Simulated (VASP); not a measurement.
The system is In2Ni3Se2.

```
In Se Ni
1.0
     2.71008    1.56467    4.71746
    -2.71008    1.56467    4.71746
     0.00000   -3.12933    4.71746
In Se Ni
2 2 3
Direct
  0.50000 0.50000 0.50000
  0.00000 0.00000 0.00000
  0.71721 0.71721 0.71721
  0.28279 0.28279 0.28279
  0.50000 0.00000 0.00000
  0.00000 0.50000 0.00000
  0.00000 0.00000 0.50000
```

The cell comes from a database or a generator and needn't be the stable form of this composition.

- Program: VASP 6.6.1
- Task: relaxation of cell and atoms
- Functional: PBE
- Potentials or basis: VASP PAW PBE potentials, release 54 (In_d, Se, Ni)
- Cutoff: 600 eV
- k mesh: 5 × 5 × 5
- Occupations: fermi-dirac, width 0.05 eV
- Spin: collinear spin, ferromagnetic start
- Starting moments: [0.0, 0.0, 0.0, 0.0, 1.0, 1.0, 1.0] μB

At the start: pressure 3.3 GPa; volume 17.15 Å³/atom.

Q: How do energy, volume and symmetry change on relaxing?

A: Over 6 steps the energy falls by 5.8 meV/atom and the volume is 17.74 Å³/atom (+3.4 %); space group R-3m (No. 166, to 0.05 Å); moment 0.00 μB per cell.

Step by step:
| step | energy change (eV) | largest force (eV/Å) | pressure (GPa) | volume (Å³) |
| --- | --- | --- | --- | --- |
| 1 | 0.0000 | 0.3645 | 3.30 | 120.02 |
| 2 | -0.0144 | 0.4986 | -2.13 | 126.27 |
| 3 | -0.0380 | 0.1383 | 0.11 | 123.44 |
| 4 | -0.0395 | 0.0821 | 0.06 | 123.73 |
| 5 | -0.0403 | 0.0100 | 0.00 | 124.11 |
| 6 | -0.0403 | 0.0004 | -0.02 | 124.16 |

Final structure:
```yaml
crystal:
  lattice:
    - [2.73790, 1.58073, 4.78149]
    - [-2.73790, 1.58073, 4.78149]
    - [0.00000, -3.16145, 4.78149]
  atoms:
    - { symbol: In, position: [0.50000, 0.50000, 0.50000] }
    - { symbol: In, position: [0.00000, 0.00000, 0.00000] }
    - { symbol: Se, position: [0.71751, 0.71751, 0.71751] }
    - { symbol: Se, position: [0.28249, 0.28249, 0.28249] }
    - { symbol: Ni, position: [0.50000, 0.00000, 0.00000] }
    - { symbol: Ni, position: [0.00000, 0.50000, 0.00000] }
    - { symbol: Ni, position: [0.00000, 0.00000, 0.50000] }
```

Cost: the PBE cell relaxation behind this (7 atoms in its input) took 14 min of wall time on one MPI rank of Intel Xeon 6975P-C (Granite Rapids). Command: `mpirun -np 1 vasp_std > vasp.out`. The host was shared with other jobs, which can slow a run.
